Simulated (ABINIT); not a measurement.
# TaN (Fm-3m) in ABINIT: settings compared

Aim: see how the results for TaN move with the level of theory and the settings. Levels: r2SCAN, PBEsol. Tasks: single point.

Program: ABINIT 10.8.3 (patched build). These are calculated values, not measurements. Logs are shortened: lines on timing, memory, paths and dates and some standing lists are left out, and cuts for length are marked. The log counts tension as positive stress, the text compression.

## (1) Starting point

Symmetry: Fm-3m, No. 225, cubic system. The conventional cell has a = 4.423 Å, b = 4.423 Å, c = 4.423 Å, α = 90.00°, β = 90.00°, γ = 90.00°. Ta (site symmetry m-3m) is surrounded by 6 N at 2.21 Å. N (site symmetry m-3m) is surrounded by 6 Ta at 2.21 Å.

The cell comes from a database or a generator and needn't be the stable form of this composition.

## (2) Single point, r2SCAN

run.abi

```
# Pseudopotentials
pp_dirpath "./"
pseudos "Ta.GGA_PBE-JTH.xml, N.GGA_PBE-JTH.xml"

# Structure
acell 5.9097083415 5.9097083415 5.9097083415
rprim
     0.0000000000     0.7071067812     0.7071067812
     0.7071067812     0.0000000000     0.7071067812
     0.7071067812     0.7071067812     0.0000000000
ntypat 2
znucl 73 7
natom 2
typat 1 2
xred
     0.5000000000     0.5000000000     0.5000000000
     0.0000000000     0.0000000000     0.0000000000

# Plane-wave basis
ecut 30.0
pawecutdg 52.0

# k points
kptopt 1
ngkpt 6 6 6
nshiftk 1
shiftk 0.0 0.0 0.0

# Exchange and correlation
ixc -497498
usekden 1
pawxcdev 0

# Bands and occupations
nband 13
occopt 3
tsmear 0.00183747

# SCF cycle
nstep 100
tolvrs 1.0e-7

# Output
iomode 3
prtwf 0
prtden 0
prteig 0
prtebands 0
enunit 2
prtvol 2
```

Potentials or basis: JTH PAW PBE v2.0.

On the command line:

```console
$ abinit run.abi > log 2>&1
```

run.abo:

```text
.Version 10.8.3 of ABINIT
 Symmetries : space group Fm -3 m (#225); Bravais cF (face-center cubic)
================================================================================
 Values of the parameters that define the memory need of the present run
     intxc =       0    ionmov =       0      iscf =      17    lmnmax =      18
     lnmax =       6     mgfft =      30  mpssoang =       3    mqgrid =    3001
     natom =       2  nloc_mem =       2    nspden =       1   nspinor =       1
    nsppol =       1      nsym =      48    n1xccc =       1    ntypat =       2
    occopt =       3   xclevel =       2
       mpw =        1167          nfft =       27000          nkpt =          16
 PAW method is used; the additional fine FFT grid is defined by:
   mgfftf=        40    nfftf =     64000
================================================================================
================================================================================

--------------------------------------------------------------------------------
------------- Echo of variables that govern the present computation ------------
--------------------------------------------------------------------------------
 -outvars: echo values of preprocessed input variables --------
            acell      5.9097083415E+00  5.9097083415E+00  5.9097083415E+00 Bohr
              amu      1.80947900E+02  1.40067400E+01
             ecut      3.00000000E+01 Hartree
           enunit           2
              ixc     -497498
         kptrlatt        6    0    0      0    6    0      0    0    6
          kptrlen      3.54582500E+01
            natom           2
            nband          13
            ngfft          30      30      30
          ngfftdg          40      40      40
             nkpt          16
            nstep         100
             nsym          48
           ntypat           2
           occopt           3
        pawecutdg      5.20000000E+01 Hartree
         pawxcdev           0
           prtden           0
        prtebands           0
           prteig           0
          prtkden           1
           prtvol           2
            prtwf           0
            rprim      0.0000000000E+00  7.0710678120E-01  7.0710678120E-01
                       7.0710678120E-01  0.0000000000E+00  7.0710678120E-01
                       7.0710678120E-01  7.0710678120E-01  0.0000000000E+00
          spgroup         225
           tolvrs      1.00000000E-07
           tsmear      1.83747000E-03 Hartree
            typat      1  2
          usekden           1
           useylm           1
           xangst      2.2113229986E+00  2.2113229986E+00  2.2113229986E+00
                       0.0000000000E+00  0.0000000000E+00  0.0000000000E+00
            xcart      4.1787948432E+00  4.1787948432E+00  4.1787948432E+00
                       0.0000000000E+00  0.0000000000E+00  0.0000000000E+00
             xred      5.0000000000E-01  5.0000000000E-01  5.0000000000E-01
                       0.0000000000E+00  0.0000000000E+00  0.0000000000E+00
            znucl       73.00000    7.00000

================================================================================

 chkinp: Checking input parameters for consistency.

================================================================================
== DATASET  1 ==================================================================

--- !DatasetInfo
iteration_state: {dtset: 1, }
dimensions: {natom: 2, nkpt: 16, mband: 13, nsppol: 1, nspinor: 1, nspden: 1, mpw: 1167, }
cutoff_energies: {ecut:  30.0, pawecutdg:  52.0, }
electrons: {nelect:   1.80000000E+01, charge:   0.00000000E+00, occopt:   3.00000000E+00, tsmear:   1.83747000E-03, }
meta: {optdriver: 0, ionmov: 0, optcell: 0, iscf: 17, paral_kgb: 0, }
...

 Real(R)+Recip(G) space primitive vectors, cartesian coordinates (Bohr,Bohr^-1):
 R(1)=  0.0000000  4.1787948  4.1787948  G(1)= -0.1196517  0.1196517  0.1196517
 R(2)=  4.1787948  0.0000000  4.1787948  G(2)=  0.1196517 -0.1196517  0.1196517
 R(3)=  4.1787948  4.1787948  0.0000000  G(3)=  0.1196517  0.1196517 -0.1196517
 Unit cell volume ucvol=  1.4594296E+02 bohr^3
 Angles (23,13,12)=  6.00000000E+01  6.00000000E+01  6.00000000E+01 degrees

 Coarse grid specifications (used for wave-functions):

 getcut: wavevector=  0.0000  0.0000  0.0000  ngfft=  30  30  30
         ecut(hartree)=     30.000   => boxcut(ratio)=   2.06116

 Fine grid specifications (used for densities):

 getcut: wavevector=  0.0000  0.0000  0.0000  ngfft=  40  40  40
         ecut(hartree)=     52.000   => boxcut(ratio)=   2.08510

--- Pseudopotential description ------------------------------------------------
- pspini: atom type   1  psp file is ./Ta.GGA_PBE-JTH.xml
 Pseudopotential format is: paw10
 basis_size (lnmax)=  6 (lmn_size= 18), orbitals=   0   0   1   1   2   2
 Spheres core radius: rc_sph= 2.41973345
 Shapefunction is SIN type: shapef(r)=[sin(pi*r/rshp)/(pi*r/rshp)]**2
 Radius for shape functions =  2.11065461
 Compensation charge density is not taken into account in XC energy/potential

[... 143 lines left out ...]
    1       0.000000000000      0.000000000000      0.000000000000
    2       0.000000000000      0.000000000000      0.000000000000

 cartesian coordinates (angstrom) at end:
    1      2.21132299855433     2.21132299855433     2.21132299855433
    2      0.00000000000000     0.00000000000000     0.00000000000000

 cartesian forces (hartree/bohr) at end:
    1     -0.00000000000000    -0.00000000000000    -0.00000000000000
    2     -0.00000000000000    -0.00000000000000    -0.00000000000000
 frms,max,avg= 0.0000000E+00 0.0000000E+00   0.000E+00  0.000E+00  0.000E+00 h/b

 cartesian forces (eV/Angstrom) at end:
    1     -0.00000000000000    -0.00000000000000    -0.00000000000000
    2     -0.00000000000000    -0.00000000000000    -0.00000000000000
 frms,max,avg= 0.0000000E+00 0.0000000E+00   0.000E+00  0.000E+00  0.000E+00 e/A
 length scales=  5.909708341500  5.909708341500  5.909708341500 bohr
              =  3.127282975284  3.127282975284  3.127282975284 angstroms
 Fermi (or HOMO) energy (hartree) =   0.22847   Average Vxc (hartree)=  -0.51288
 Eigenvalues (hartree) for nkpt=  16  k points:
 kpt#   1, nband= 13, wtk=  0.00463, kpt=  0.0000  0.0000  0.0000 (reduced coord)
  -2.40690   -1.13969   -1.13969   -1.13969   -0.50151    0.07708    0.07708    0.07708
   0.14954    0.14954    0.14954    0.23225    0.23225
      occupation numbers for kpt#   1
   2.00000    2.00000    2.00000    2.00000    2.00000    2.00000    2.00000    2.00000
   2.00000    2.00000    2.00000    0.22701    0.22700
 kpt#   2, nband= 13, wtk=  0.03704, kpt=  0.1667  0.0000  0.0000 (reduced coord)
  -2.40640   -1.14767   -1.14041   -1.14041   -0.47893   -0.00850    0.02111    0.02111
   0.17790    0.18109    0.18109    0.31028    0.31028
      occupation numbers for kpt#   2
   2.00000    2.00000    2.00000    2.00000    2.00000    2.00000    2.00000    2.00000
   2.00000    2.00000    2.00000    0.00000    0.00000
 kpt#   3, nband= 13, wtk=  0.03704, kpt=  0.3333  0.0000  0.0000 (reduced coord)
  -2.40538   -1.16274   -1.14184   -1.14184   -0.42791   -0.11518   -0.03899   -0.03899
   0.22994    0.24934    0.24934    0.41904    0.43609
      occupation numbers for kpt#   3
   2.00000    2.00000    2.00000    2.00000    2.00000    2.00000    2.00000    2.00000
[... 64 lines left out ...]
      occupation numbers for kpt#  14
   2.00000    2.00000    2.00000    2.00000    2.00000    2.00000    2.00000    2.00000
   2.00000    0.00000    0.00000    0.00000    0.00000
 kpt#  15, nband= 13, wtk=  0.11111, kpt= -0.3333  0.3333  0.1667 (reduced coord)
  -2.40437   -1.16208   -1.15384   -1.14709   -0.42513   -0.09376   -0.03863   -0.03249
   0.22412    0.23271    0.33667    0.39908    0.43450
      occupation numbers for kpt#  15
   2.00000    2.00000    2.00000    2.00000    2.00000    2.00000    2.00000    2.00000
   1.82854    0.18147    0.00000    0.00000    0.00000
 kpt#  16, nband= 13, wtk=  0.05556, kpt= -0.3333  0.5000  0.1667 (reduced coord)
  -2.40420   -1.16132   -1.15358   -1.15035   -0.44011   -0.03516   -0.03487   -0.02405
   0.15000    0.28657    0.35415    0.36123    0.40626
      occupation numbers for kpt#  16
   2.00000    2.00000    2.00000    2.00000    2.00000    2.00000    2.00000    2.00000
   2.00000    0.00000    0.00000    0.00000    0.00000
 Fermi (or HOMO) energy (eV) =   6.21708   Average Vxc (eV)= -13.95617
 Eigenvalues (   eV  ) for nkpt=  16  k points:
 kpt#   1, nband= 13, wtk=  0.00463, kpt=  0.0000  0.0000  0.0000 (reduced coord)
 -65.49520  -31.01257  -31.01257  -31.01257  -13.64685    2.09739    2.09739    2.09739
   4.06914    4.06914    4.06914    6.31985    6.31985
 kpt#   2, nband= 13, wtk=  0.03704, kpt=  0.1667  0.0000  0.0000 (reduced coord)
 -65.48143  -31.22957  -31.03219  -31.03219  -13.03239   -0.23140    0.57445    0.57445
   4.84094    4.92758    4.92758    8.44321    8.44322
 kpt#   3, nband= 13, wtk=  0.03704, kpt=  0.3333  0.0000  0.0000 (reduced coord)
 -65.45378  -31.63983  -31.07098  -31.07098  -11.64394   -3.13413   -1.06109   -1.06109
   6.25701    6.78497    6.78497   11.40279   11.86660
 kpt#   4, nband= 13, wtk=  0.01852, kpt=  0.5000  0.0000  0.0000 (reduced coord)
 -65.43990  -31.83461  -31.09022  -31.09022  -10.77850   -4.47541   -1.65151   -1.65151
   8.05194    8.05194    8.19413   10.16780   13.82473
 kpt#   5, nband= 13, wtk=  0.02778, kpt=  0.1667  0.1667  0.0000 (reduced coord)
 -65.47686  -31.21273  -31.08077  -31.08077  -12.92659   -1.16830    1.22539    1.22539
   2.94671    6.26835    6.26835    6.75982    7.88713
 kpt#   6, nband= 13, wtk=  0.11111, kpt=  0.3333  0.1667  0.0000 (reduced coord)
 -65.45386  -31.50980  -31.13407  -31.13095  -12.07611   -2.54372   -0.43143    0.10216
[... 16 lines left out ...]
 kpt#  12, nband= 13, wtk=  0.05556, kpt= -0.3333  0.3333  0.0000 (reduced coord)
 -65.42625  -31.55275  -31.50642  -31.17377  -11.56931   -2.60834   -0.99670   -0.83099
   5.33431    8.03729    8.05953   10.33255   12.65874
 kpt#  13, nband= 13, wtk=  0.01389, kpt=  0.5000  0.5000  0.0000 (reduced coord)
 -65.42179  -31.70423  -31.28325  -31.28325  -12.43570   -0.85164    0.68417    1.24011
   1.24011    8.34475    9.62749    9.62749   10.71891
 kpt#  14, nband= 13, wtk=  0.11111, kpt=  0.5000  0.3333  0.1667 (reduced coord)
 -65.43547  -31.60036  -31.31398  -31.16633  -11.72931   -2.63063   -0.81541   -0.55776
   4.38382    8.22757    8.64240    9.23031   12.06995
 kpt#  15, nband= 13, wtk=  0.11111, kpt= -0.3333  0.3333  0.1667 (reduced coord)
 -65.42625  -31.62184  -31.39745  -31.21382  -11.56828   -2.55128   -1.05121   -0.88416
   6.09873    6.33232    9.16116   10.85959   11.82346
 kpt#  16, nband= 13, wtk=  0.05556, kpt= -0.3333  0.5000  0.1667 (reduced coord)
 -65.42171  -31.60105  -31.39059  -31.30268  -11.97600   -0.95669   -0.94888   -0.65447
   4.08173    7.79806    9.63681    9.82965   11.05503
 Total charge density [el/Bohr^3]
)     Maximum=    1.1048E+00  at reduced coord.    0.5000    0.5000    0.5000
)Next maximum=    1.0886E+00  at reduced coord.    0.5000    0.5000    0.5250
)     Minimum=    2.3203E-02  at reduced coord.    0.2500    0.2500    0.2500
)Next minimum=    2.3203E-02  at reduced coord.    0.7500    0.7500    0.7500
   Integrated=    1.8000E+01

--- !EnergyTerms
iteration_state     : {dtset: 1, }
comment             : Components of total free energy in Hartree
kinetic             :  1.20260902111672E+01
hartree             :  8.18761171592577E+00
xc                  : -1.02668654366366E+01
Ewald energy        : -6.16881514947373E+01
psp_core            :  9.86716772711602E+00
local_psp           : -1.14147608761282E+01
PAW spherical_terms :  2.62298341093815E+01
internal            : -2.70590740439117E+01
'-kT*entropy'       : -4.58392457707767E-04
total_energy        : -2.70595324363695E+01
total_energy_eV     : -7.36327388761701E+02
...

--- !EnergyTermsDC
iteration_state     : {dtset: 1, }
comment             : '"Double-counting" decomposition of free energy'
band_energy         : -1.25153282633943E+01
Ewald energy        : -6.16881514947373E+01
psp_core            :  9.86716772711602E+00
xc_dc               : -1.10597855458154E+01
PAW spherical_terms :  4.83370876190865E+01
internal            : -2.70590099577445E+01
'-kT*entropy'       : -4.58392457707767E-04
total_energy_dc     : -2.70594683502023E+01
total_energy_dc_eV  : -7.36325644888252E+02
...

--- !EnergyTermsWithPAWCore
iteration_state     : {dtset: 1, }
comment             : 'Components of total free energy, including PAW core contributions'
Total energy        : -1.56602377466894E+04
Total energy DC     : -1.56602376826033E+04
Total energy (eV)   : -4.26136778029058E+05
Total energy DC (eV): -4.26136776285184E+05
...

 Cartesian components of stress tensor (hartree/bohr^3)
  sigma(1 1)=  1.03444977E-04  sigma(3 2)=  0.00000000E+00
  sigma(2 2)=  1.03444977E-04  sigma(3 1)=  0.00000000E+00
  sigma(3 3)=  1.03444977E-04  sigma(2 1)=  0.00000000E+00

-Cartesian components of stress tensor (GPa)         [Pressure= -3.0435E+00 GPa]
- sigma(1 1)=  3.04345629E+00  sigma(3 2)=  0.00000000E+00
- sigma(2 2)=  3.04345629E+00  sigma(3 1)=  0.00000000E+00
- sigma(3 3)=  3.04345629E+00  sigma(2 1)=  0.00000000E+00

== END DATASET(S) ==============================================================
================================================================================

 -outvars: echo values of variables after computation  --------
            acell      5.9097083415E+00  5.9097083415E+00  5.9097083415E+00 Bohr
           etotal     -2.7059468350E+01
            fcart     -0.0000000000E+00 -0.0000000000E+00 -0.0000000000E+00
                      -0.0000000000E+00 -0.0000000000E+00 -0.0000000000E+00
            rprim      0.0000000000E+00  7.0710678120E-01  7.0710678120E-01
                       7.0710678120E-01  0.0000000000E+00  7.0710678120E-01
                       7.0710678120E-01  7.0710678120E-01  0.0000000000E+00
           strten      1.0344497685E-04  1.0344497685E-04  1.0344497685E-04
                       0.0000000000E+00  0.0000000000E+00  0.0000000000E+00
           xangst      2.2113229986E+00  2.2113229986E+00  2.2113229986E+00
                       0.0000000000E+00  0.0000000000E+00  0.0000000000E+00
             xred      5.0000000000E-01  5.0000000000E-01  5.0000000000E-01
                       0.0000000000E+00  0.0000000000E+00  0.0000000000E+00
 Calculation completed.
```

It took 40 s on 1 thread of Arm Neoverse V2, shared host; peak memory 0.12 GiB.

What came out:

* Free energy: -736.3256 eV
* Pressure: -3.0 GPa
* Band gap on the k mesh: none (metal or under the smearing width)
* Valence electrons inside the program's atomic spheres: Ta 10.69; N 2.55

Levels at points of the mesh, in eV from the Fermi level:
```csv
k point,band 7,band 8,band 9,band 10,band 11,band 12
"(0.00, 0.00, 0.00)",-4.12,-4.12,-2.15,-2.15,-2.15,0.10
"(0.50, 0.00, 0.00)",-7.87,-7.87,1.83,1.83,1.98,3.95
"(0.50, 0.50, 0.00)",-5.53,-4.98,-4.98,2.13,3.41,3.41
```

Caveat: the k mesh is coarse (spacing up to 0.41 Å⁻¹), so the values aren't converged; totals of a meta-GGA on PAW files have another zero than those of a GGA; the PAW data sets were made with another functional, which shifts forces and pressure a little.

## (3) Single point, PBEsol

run.abi

```
# Pseudopotentials
pp_dirpath "./"
pseudos "Ta.GGA_PBE-JTH.xml, N.GGA_PBE-JTH.xml"

# Structure
acell 3*1.0 Angstrom
rprim
     0.0000000000     2.2113230000     2.2113230000
     2.2113230000     0.0000000000     2.2113230000
     2.2113230000     2.2113230000     0.0000000000
ntypat 2
znucl 73 7
natom 2
typat 1 2
xred
     0.5000000000     0.5000000000     0.5000000000
     0.0000000000     0.0000000000     0.0000000000

# Plane-wave basis
ecut 25.0
pawecutdg 47.0

# k points
kptopt 1
ngkpt 8 8 8
nshiftk 1
shiftk 0.0 0.0 0.0

# Exchange and correlation
ixc -116133

# Bands and occupations
nband 13
occopt 3
tsmear 0.05 eV

# SCF cycle
nstep 100
tolvrs 1.0e-9

# Output
iomode 3
prtwf 0
prteig 0
prtebands 0
prtden 1
prtvha 1
prtvclmb 1
prtpot 1
```

Potentials or basis: JTH PAW PBE v2.0.

On the command line:

```console
$ abinit run.abi > log 2>&1
```

Run time: 33 s. Hardware: 1 thread of Arm Neoverse V1, shared host; peak memory 0.12 GiB.

The run converged. Its results:

```yaml
Free_energy: -1880.1972 eV
Band_gap_on_the_k_mesh: none (metal or under the smearing width)
Valence_electrons_inside_the_program's_atomic_spheres: Ta 10.72; N 2.53
```

Levels at points of the mesh, in eV from the Fermi level:
```
           k point  band 7  band 8  band 9  band 10  band 11  band 12
(0.00, 0.00, 0.00)   -3.80   -3.80   -2.13    -2.13    -2.13    -0.02
(0.50, 0.00, 0.00)   -7.51   -7.51    1.81     1.81     1.91     3.68
(0.50, 0.50, 0.00)   -5.44   -4.63   -4.63     1.99     3.42     3.42
```

Caveat: the cutoff is too short for stress, so the log's stress isn't used; the PAW data sets were made with another functional, which shifts forces and pressure a little.
